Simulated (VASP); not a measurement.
SbAs under changes of volume

One of the cells (24.577 Å³/atom); the others are scaled copies at fixed shape and fractional positions:

```xyz
2
Lattice="2.0205 1.1665 3.4757 -2.0205 1.1665 3.4757 0.0000 -2.3331 3.4757" Properties=species:S:1:pos:R:3 pbc="T T T"
Sb    0.0000    0.0000    7.9875
As    0.0000    0.0000    2.4396
```

The cell is a database's computed one.

| Item | Value |
| --- | --- |
| Program | VASP 6.6.1 |
| Functional | LDA |
| Potentials or basis | VASP PAW LDA potentials, release 64 (Sb, As) |
| Cutoff | 520 eV |
| k mesh | 8 × 8 × 8 |
| Occupations | fermi-dirac, width 0.05 eV |
| Spin | no spin polarisation |

```csv
volume (Å³/atom),energy over the lowest point (meV/atom),pressure (GPa),largest force (eV/Å)
23.593,9.54,3.3,0.224
24.085,2.23,1.5,0.109
24.577,0.00,-0.1,0.003
25.068,?,?,?
25.560,8.74,-2.7,0.187
```

Problem. What does the run at 25.068 Å³/atom give?

Solution. Energy over the lowest point 2.32 meV/atom; pressure -1.5 GPa; largest force 0.095 eV/Å.

Worked out: A Birch-Murnaghan fit of order 2 (a polynomial in V^(-2/3)) to the other rows has its minimum at 24.56 Å³/atom with B0 = V·E''(V) = 74 GPa at fixed shape and positions, which overstates the stiffness. It gives 2.30 meV/atom at 25.068 Å³/atom, against the run's 2.32, and -dE/dV = -1.4 GPa, against -1.5.

Energies are extrapolated to zero smearing.

Time and hardware: 5 timed runs behind this (LDA equation of state; inputs of 2 atoms) needed 16 to 18 s of wall time each (median 17 s), on one MPI rank of Intel Xeon Platinum 8375C (Ice Lake). Launch command: `mpirun -np 1 vasp_std > vasp.out`. The hosts were shared, so the times are rough.
